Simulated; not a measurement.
# HfS (P-6m2) in the unnamed code: band structure with HSE06

Aim: the band structure of HfS with HSE06.

All numbers are computed with the unnamed code; they aren't measurements. Logs are shortened: lines on timing, memory, paths and dates and some standing lists are left out, and cuts for length are marked.

## Step 1: The structure

Symmetry: P-6m2, No. 187, hexagonal system. The conventional cell has a = 3.385 Å, b = 3.385 Å, c = 3.429 Å, α = 90.00°, β = 90.00°, γ = 120.00°. Hf (site symmetry -6m2) is surrounded by 6 S at 2.60 Å. Around S (site symmetry -6m2) lie 6 Hf at 2.60 Å.

The cell comes from a database or a generator and needn't be the stable form of this composition.

## Step 2: Band structure, HSE06

Input file input:

```
crystal:
  lattice:
    - [3.3851959966, 0.0, 0.0]
    - [-1.6925979983, 2.9316657298, 0.0]
    - [0.0, 0.0, 3.42923596]
  atoms:
    - { symbol: Hf, position: [0.0, 0.0, 0.0] }
    - { symbol: S, position: [0.6666666667, 0.3333333333, 0.5] }
hamiltonian:
  xc: hse06
  pseudopotentials: { kind: paw }
kpoints:
  mp_grid: { grid: [5, 5, 4] }
  band_path:
    path:
      - [[0.0, 0.0, 0.0], [0.5, 0.0, 0.0], [0.3333333333, 0.3333333333, 0.0], [0.0, 0.0, 0.0], [0.0, 0.0, 0.5], [0.5, 0.0, 0.5], [0.3333333333, 0.3333333333, 0.5], [0.0, 0.0, 0.5]]
      - [[0.5, 0.0, 0.5], [0.5, 0.0, 0.0]]
      - [[0.3333333333, 0.3333333333, 0.0], [0.3333333333, 0.3333333333, 0.5]]
    npoints: 4
scf:
  occupations: { method: fermi_dirac, width: 0.05 }
  n_extra_bands: 6
output:
  forces: true
  stress: true
  eigenvalues: true
  fatbands: false
```

Potentials or basis: unnamed-code PAW.

What it wrote:

```text
Warning: output.stress: scf.convergence.dr2_threshold = 1e-7 eV (the SCF's general default) is looser than the 2e-10 eV advised for a printed stress (1e-10 eV for each atom of the cell: 2). What an SCF threshold leaves in a stress goes as its square root, and in the free energy as the threshold itself, and one threshold admits the most on a small cell: of the crystals measured, under no hybrid functional and no lock of the moments, on runs that ended without the residual-converged pass, on stresses that held no estimate of that error, the worst erred by over 100 MPa in a component at 1e-7 eV an atom and by under 5 at 1e-10. Set scf.convergence.dr2_threshold to 2e-10 eV or tighter. The threshold is an SCF's pass mark: one that does not reach it within its budget of iterations ends unconverged, or closes short of it on a stop that the run arms, and scf.convergence.dr2_threshold's page says what that costs each kind of run
Warning: output.stress: scf.exx.energy_threshold = 1e-6 eV is looser than the 2e-8 eV advised for a stress under a hybrid functional (1e-8 eV for each atom of the cell: 2). Every SCF of the exchange loop can meet its threshold on dr2 while the loop round them stops early: no threshold on dr2 bounds what that leaves in the stress. Set scf.exx.energy_threshold to 2e-8 eV or tighter. The threshold is the loop's pass mark: a loop that does not reach it within its budget of cycles ends unconverged, and scf.exx.energy_threshold's page has the law
scf.n_extra_bands = 6 over 16 filled bands (N_el = 32.0): the run solves 22 bands
GPUs: using 1 of 1 available (devices: 1).
Engine: dft, x86_64-unknown-linux-gnu
Pseudopotentials: kind: paw
Pseudopotential: Hf, paw, valence charge 26, recommended cutoff 420 eV (normal), Hf.paw
Pseudopotential: S, paw, valence charge 6, recommended cutoff 420 eV (normal), S.paw
Functional definition: HSE06
  parameter a = 0.25
  parameter omega = 0.11/bohr
  exchange = pbe_x - a*pbe_x_sr(omega) + a*exact_x_sr(omega)
  correlation = pbe_c
device memory: the entry about to start is reckoned to put 0.5 GiB on a device that reports 60.2 GiB free (of which the cap on the GPU budget leaves the run 18.0 GiB)
GPU FFT provider: cuFFT
GPU libraries: cuBLAS 13.8.2, cuFFT 12.4.0, cuSOLVER 12.3.4
Crystal: 2 atoms, lattice volume = 34.033 Å³
Basis set: ecut = 420 eV, 671 PW (Γ), exchange–correlation on 48×48×48 points (8 copies of the dense FFT grid, shifted against one another)
Bands: 22, of which v1, the nominal top of the filled ones, is band 16 counted from 1 (15 counted from 0)
Symmetry: 12 space group operations
Space group: P-6m2 (ITA 187), of the structure as read, at distance tolerance 3.2e-5 Å
k-points: 15 of 100 (time reversal used)
Non-local potential: Hf, projectors of the file, l = 0: 3, l = 1: 2, l = 2: 2, l = 3: 3
Non-local potential: S, projectors of the file, l = 0: 2, l = 1: 2, l = 2: 2
PAW form: soft (Blöchl's): semilocal exchange-correlation on the pseudo side does not see the compensation charge
PAW frozen core: Hf, regenerated for the run's functional, and the local potential with it (the file was generated under x = pbe(κ = 0.804, μ = 0.2195149727645171), c = pbe(β = 0.06672455060314922))
PAW frozen core: S, regenerated for the run's functional, and the local potential with it (the file was generated under x = pbe(κ = 0.804, μ = 0.2195149727645171), c = pbe(β = 0.06672455060314922))
PAW one-centre angular grid: Hf, 590 points (default); XC on 64 Gauss nodes
PAW one-centre angular grid: S, 110 points (default); XC on 64 Gauss nodes
Initial density: superposition of atomic densities (neutral atoms: chi_scale 0, normalization atom), corrected by the library's trained network
Initial wavefunctions: pseudopotential atomic-orbital guess
GPU buffer pool allocated for 13824 grid points (all kernels)
GPU transforms: local potential and band sums: pruned to the plane-wave sphere, on 24×24×24
Functional: x = pbe(κ = 0.804, μ = 0.2195149727645171), c = pbe(β = 0.06672455060314922), warm-up for x = pbe(κ = 0.804, μ = 0.2195149727645171) + 0.25 (exact − pbe) at short range (hse, ω = 0.20786987370883472 Å⁻¹), c = pbe(β = 0.06672455060314922); HSE06 as pw.x's `hse` composes it (authors' and Libxc's form: `xc: wpbeh`)
SCF iter   1: F=—  HF=-16626.397608 eV  |F-HF|=—  |Δ(HF+E_count)|=         —  Δρ=5.60e-3  dr2=1.15e-2  ethr=1.77e-3  ⟨swp⟩=6.3  Hψ=1329  notcnv=0
preconditioner: auto → none  [insulator: Δε(μ)=0.419 eV  Ē_g=18.549 eV  σ=0.050 eV  W_gap=0.50  n_scr=8 (ndim 8)  ℏωp=34.9 eV  f_vac=0.000  D(μ)=0.20/eV (n_scr^D=0)]
SCF iter   2: F=—  HF=-16626.394936 eV  |F-HF|=—  |Δ(HF+E_count)|=   2.67e-3  Δρ=2.38e-3  dr2=1.39e-3  ethr=3.60e-5  ⟨swp⟩=3.5  Hψ=804  notcnv=0  defer=1
iter 3 solved again at ethr=1.80e-7 eV; its pass at ethr=4.35e-6 eV (dr2=5.75e-5 eV) is discarded
SCF iter   3: F=—  HF=-16626.395224 eV  |F-HF|=—  |Δ(HF+E_count)|=   2.88e-4  Δρ=6.24e-4  dr2=5.82e-5  ethr=1.80e-7  ⟨swp⟩=4.0  Hψ=1398  notcnv=0
SCF iter   4: F=—  HF=-16626.395273 eV  |F-HF|=—  |Δ(HF+E_count)|=   4.85e-5  Δρ=1.56e-4  dr2=6.17e-6  ethr=1.80e-7  ⟨swp⟩=3.3  Hψ=788  notcnv=0
SCF iter   5: F=—  HF=-16626.395264 eV  |F-HF|=—  |Δ(HF+E_count)|=   9.17e-6  Δρ=4.42e-5  dr2=2.28e-7  ethr=1.93e-8  ⟨swp⟩=4.0  Hψ=912  notcnv=0
SCF iter   6: F=—  HF=-16626.395264 eV  |F-HF|=—  |Δ(HF+E_count)|=   2.10e-7  Δρ=4.56e-6  dr2=2.79e-9  ethr=7.13e-10  ⟨swp⟩=3.0  Hψ=641  notcnv=0
SCF iter   7: F=-16626.395264 eV  HF=-16626.395264 eV  |F-HF|=3.27e-11  |Δ(HF+E_count)|=   1.78e-9  Δρ=8.78e-7  dr2=1.11e-10  ethr=8.71e-12  ⟨swp⟩=4.3  Hψ=898  notcnv=0
SCF 1 converged in 7 iterations: F = -16626.395264 eV  dr2 = 1.11e-10
device memory: the entry about to start is reckoned to put 1.1 GiB on a device that reports 59.3 GiB free (of which the cap on the GPU budget leaves the run 18.0 GiB)
[... 24 lines left out ...]
Frozen-core exchange: fock
SCF iter   1: F=—  HF=-16627.441045 eV  |F-HF|=—  |Δ(HF+E_count)|=         —  Δρ=1.46e-4  dr2=8.02e-6  ethr=1.22e-5  ⟨swp⟩=2.6  Hψ=669  notcnv=0
preconditioner: auto → none  [insulator: Δε(μ)=0.545 eV  Ē_g=21.634 eV  σ=0.050 eV  W_gap=0.50  n_scr=8 (ndim 8)  ℏωp=34.9 eV  f_vac=0.000  D(μ)=0.20/eV (n_scr^D=0)]
SCF iter   2: F=—  HF=-16627.441045 eV  |F-HF|=—  |Δ(HF+E_count)|=   1.18e-7  Δρ=7.10e-5  dr2=7.59e-7  ethr=2.38e-8  ⟨swp⟩=4.1  Hψ=877  notcnv=0
SCF iter   3: F=—  HF=-16627.441045 eV  |F-HF|=—  |Δ(HF+E_count)|=   2.99e-7  Δρ=2.61e-5  dr2=5.36e-8  ethr=2.29e-9  ⟨swp⟩=3.7  Hψ=912  notcnv=0
SCF iter   4: F=—  HF=-16627.441045 eV  |F-HF|=—  |Δ(HF+E_count)|=   5.60e-9  Δρ=1.07e-5  dr2=7.88e-9  ethr=1.56e-10  ⟨swp⟩=3.9  Hψ=760  notcnv=0  defer=1
SCF iter   5: F=-16627.441045 eV  HF=-16627.441045 eV  |F-HF|=1.70e-9  |Δ(HF+E_count)|=   2.02e-9  Δρ=3.44e-6  dr2=2.00e-9  ethr=2.45e-11  ⟨swp⟩=3.9  Hψ=840  notcnv=0
SCF 3 converged in 5 iterations: F = -16627.441045 eV  dr2 = 2.00e-9
  Residual-converged pass: ⟨swp⟩=2.6  Hψ=583  notcnv=0  max |occ|·‖R‖ = 2.3e-6 eV (tolerance 2.4e-6 eV)  dr2=2.00e-9  dr2_onsite=4.73e-10  max |Δocc| = 1.2e-12
hybrid outer 2: dexx = +1.456e-6 eV, tail = 9.80e-8 eV, Δε = 5.20e-3 eV (about 2.16e-4 eV left of the loop's levels)
GPU FFT provider: cuFFT
GPU libraries: cuBLAS 13.8.2, cuFFT 12.4.0, cuSOLVER 12.3.4
GPU buffer pool allocated for 13824 grid points (all kernels)
GPU transforms: local potential and band sums: pruned to the plane-wave sphere, on 24×24×24
Exchange kernel: α = 0.2500, screened, ω = 0.2079 Å⁻¹, Wigner–Seitz truncation, v(0) = 1028.4597 eV·Å³, q-mesh 5×5×4, nearest image of the exchange supercell L = 13.72 Å, pair-density grid 15×15×15, without the augmentation charges, whose exchange is taken in its separable form by FFT convolution over the k-point mesh (sized by the pseudopotential files, 20×20×24 at the most), smooth part of the exact exchange by density-matrix convolution in up to 1.38 GiB of GPU memory as planned if the GPU has room (build and FFT work areas not counted)
Frozen-core exchange: fock
SCF iter   1: F=—  HF=-16627.441045 eV  |F-HF|=—  |Δ(HF+E_count)|=         —  Δρ=6.69e-6  dr2=2.79e-9  ethr=1.53e-9  ⟨swp⟩=4.5  Hψ=745  notcnv=0
preconditioner: auto → none  [insulator: Δε(μ)=0.545 eV  Ē_g=21.633 eV  σ=0.050 eV  W_gap=0.50  n_scr=8 (ndim 8)  ℏωp=34.9 eV  f_vac=0.000  D(μ)=0.20/eV (n_scr^D=0)]
SCF iter   2: F=-16627.441045 eV  HF=-16627.441045 eV  |F-HF|=3.17e-10  |Δ(HF+E_count)|=   1.55e-9  Δρ=3.43e-6  dr2=8.78e-10  ethr=8.29e-12  ⟨swp⟩=4.5  Hψ=856  notcnv=0
SCF 4 converged in 2 iterations: F = -16627.441045 eV  dr2 = 8.78e-10
  Residual-converged pass: ⟨swp⟩=2.1  Hψ=565  notcnv=0  max |occ|·‖R‖ = 2.1e-6 eV (tolerance 2.4e-6 eV)  dr2=8.77e-10  dr2_onsite=3.08e-10  max |Δocc| = 1.1e-13
hybrid outer 3: dexx = +1.573e-9 eV, tail = 2.64e-9 eV, Δε = 1.46e-4 eV (about 3.94e-5 eV left of the loop's levels), ΔF = 1.39e-17 eV/Å (tail 2.95e-4)
device memory: the entry about to start is reckoned to put 0.4 GiB on a device that reports 59.5 GiB free (of which the cap on the GPU budget leaves the run 18.0 GiB)
NSCF: frozen V_eff on 39 k-points, pencils in batches of 32, up to order 100
hybrid SCF converged: 3 outer / 12 inner (+7 warm-up), last move |dexx| = 1.57e-9 eV, tail = 2.64e-9 eV
Stability not checked: this state was not tested for a lower state beside it, because the functional holds exact exchange (a hybrid, or Hartree-Fock), whose exchange loop this test does not read (fock_operator; see scf.lower_state_search)
Free energy (F): -16627.441045 eV
Frozen-core exchange: fock
Harris-Foulkes:  -16627.441045 eV  (|F-HF|=3.17e-10)
Internal energy: -16627.439657 eV  (E = F + TS)
E sigma→0 (E₀):  -16627.440351 eV
Entropy (-TS):   -0.001388 eV (-0.694 meV/atom)
Fermi energy:    18.835027 eV
--- Per-component energies (eV) ---
  E_band       = -39.604890
  E_kinetic    = 529.978489
  E_local      = -5655.508149  (includes V_loc(G=0)·N_el)
  E_nonlocal   = -1231.804334
  E_hartree    = 2655.990277
  E_xc         = -315.696925
  E_vxc        = -281.808448  (∫ρ·V_xc dr)
  E_exx        = -126.709429  (= α·E_x^exact, valence–valence)
  E_paw        = -7470.000408  (= ΣΔE_a)
  E_vpaw       = 1540.974454  (= ΣTr[D̂ρ^β])
  E_aug_tail   = 0.000000  (compensation charges beyond the density's cutoff)
  E_ewald      = -5014.747851
  E_core_change = 1.058673  (= ΣΔE_core)
  E_smearing   = -0.001388  (= −TS)
  E_closure    = 0.000000  (closes the sum)
  Σ components = -16627.441045   (vs F -16627.441045, Δ=3.64e-12)
--- Forces (eV/Å), atoms counted from 1 ---
  atom   1  Hf     0.00000000     0.00000000     0.00000000
  atom   2  S     -0.00000000     0.00000000     0.00000000
  max |Σ_I F_I| component: 1.45e-16 eV/Å
--- Stress (GPa, compression-positive) ---
        0.050753       0.000000      -0.000000
        0.000000       0.050753      -0.000000
       -0.000000      -0.000000       0.831836
  P = ⅓ Tr σ = 0.3111 GPa (3.111 kbar)
--- Band table (eV; the first three rows and the last of 15) ---
  k-point 0: bands = ["-47.5639", "-14.9422", "-14.6778", "-14.6778", "0.3123", "2.4716", "2.4716", "2.4752", "2.4752", "2.4771", "2.5142", "2.5438", "13.9255", "13.9255", "14.1239", "15.0526", "20.6517", "21.8985", "21.8985", "22.1014", "22.1014", "26.9593"]
  k-point 1: bands = ["-47.5588", "-15.1168", "-14.6636", "-14.6636", "1.0732", "2.4643", "2.4643", "2.4685", "2.4857", "2.4857", "2.5185", "2.5440", "10.6766", "14.2057", "14.2057", "18.2899", "19.3718", "19.3718", "22.0684", "22.8718", "22.8718", "28.5797"]
  k-point 2: bands = ["-47.5539", "-15.2855", "-14.6495", "-14.6495", "2.0083", "2.4580", "2.4580", "2.4826", "2.4954", "2.4954", "2.5442", "2.5541", "8.5621", "14.4499", "14.4499", "18.8350", "18.8350", "21.1766", "21.2111", "21.2111", "24.1458", "25.7538"]
  k-point 14: bands = ["-47.5296", "-15.1520", "-15.0304", "-14.8402", "2.0355", "2.4751", "2.4796", "2.4797", "2.4858", "2.5068", "2.5262", "2.8269", "10.6029", "10.9684", "12.6475", "17.5278", "22.6004", "22.8261", "23.4867", "24.1315", "26.1195", "26.2381"]
```

Wall time 71 s (1 × NVIDIA H100 80GB HBM3 with 2 threads of AMD EPYC 7R13 (Zen 3), shared host); peak memory 1.6 GiB.

What came out:

```
Free energy            : -16627.4410 eV
Pressure               : 0.3 GPa
Band gap on the k mesh : none (metal or under the smearing width)
```

Levels at the corners of the path, in eV from the Fermi level:
```csv
point,band 12,band 13,band 14,band 15,band 16,band 17,band 18,band 19,band 20,band 21
Γ,-16.29,-4.91,-4.91,-4.71,-3.78,1.82,3.06,3.06,3.27,3.27
M,-16.18,-9.49,-6.01,-4.63,-3.11,1.91,3.83,3.96,4.52,4.72
K,-16.07,-8.75,-7.30,-5.97,0.21,0.34,1.56,1.77,7.34,9.62
Γ,-16.29,-4.91,-4.91,-4.71,-3.78,1.82,3.06,3.06,3.27,3.27
A,-16.28,-10.27,-4.39,-4.39,0.00,0.00,2.34,2.38,2.38,5.31
L,-16.07,-8.10,-7.80,-6.15,-1.73,2.95,4.43,4.55,5.79,6.85
H,-15.98,-8.46,-7.74,-6.22,-0.86,2.76,4.50,4.71,6.25,6.48
A,-16.28,-10.27,-4.39,-4.39,0.00,0.00,2.34,2.38,2.38,5.31
L,-16.07,-8.10,-7.80,-6.15,-1.73,2.95,4.43,4.55,5.79,6.85
M,-16.18,-9.49,-6.01,-4.63,-3.11,1.91,3.83,3.96,4.52,4.72
K,-16.07,-8.75,-7.30,-5.97,0.21,0.34,1.56,1.77,7.34,9.62
H,-15.98,-8.46,-7.74,-6.22,-0.86,2.76,4.50,4.71,6.25,6.48
```

Caveat: the k mesh is coarse (spacing up to 0.46 Å⁻¹), so the values aren't converged, least of all with exact exchange; spin-orbit coupling is left out, which moves the levels of the heavy elements; the PAW data sets come from PBE, with cores solved anew for the run's functional, which leaves a small shift of forces and pressure; the thresholds are loose for stress.
